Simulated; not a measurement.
## SnSb: frozen-core PAW against all-electron methods

```
CELL_PARAMETERS angstrom
0.00000 3.06500 3.06500
3.06500 0.00000 3.06500
3.06500 3.06500 0.00000
ATOMIC_POSITIONS crystal
Sn 0.00000 0.00000 0.00000
Sb 0.50000 0.50000 0.50000
```

Atoms are numbered in the order listed.

The cell is COD entry 9008724, as deposited and not checked against the literature; nothing was relaxed.

No spin–orbit coupling, which matters for the heavy atoms here.

Methods: DFT, PBE, PAW with the program's default frozen-core files, scalar-relativistic; DFT, PBE, all-electron PAW with datasets made for the crystal, scalar-relativistic; DFT, PBE, all-electron LAPW, scalar-relativistic.

For PAW: a Γ-centred 9×9×9 k mesh, Fermi–Dirac smearing of 0.03 eV, cutoff 420 eV, no spin polarisation. The crystal-made all-electron datasets (AE datasets) take a cutoff of 240 eV at this cell. LAPW targets a basis error of 1 meV/atom. The runs share mesh, smearing and spin set-up. Plane-wave (PAW) pressures include the program's estimate of the Pulay term.

Stress and pressure are positive in compression.

Levels count from the Fermi level.

| quantity | PAW | AE datasets | LAPW |
| --- | --- | --- | --- |
| pressure (GPa) | 1.63 | 1.64 | 1.64 |
| highest filled level at K (eV) | -1.652 | -1.652 | -1.652 |
| lowest empty level at K (eV) | 4.426 | 4.426 | 4.426 |
| highest filled level at W (eV) | -4.231 | -4.231 | -4.231 |
| lowest empty level at W (eV) | 1.004 | 1.003 | 1.003 |
| highest filled level at Γ (eV) | -0.767 | -0.767 | -0.767 |
| lowest empty level at Γ (eV) | 4.592 | 4.591 | 4.591 |

PAW's pressure differs from the LAPW value by about 0.01 GPa or less. Datasets made for the crystal and LAPW share parts of one code, so their agreement isn't an independent check.

Timing: 3 timed runs behind this (inputs of 2 atoms) needed 12 to 20 s of wall time each, on one thread (processor not recorded). Launch command: `dft run input.yaml --threads 1 --pin off --max-ram 2048MiB --backend cpu --events-out ev --progress --plain --runs-dir out`. The program was a development build.
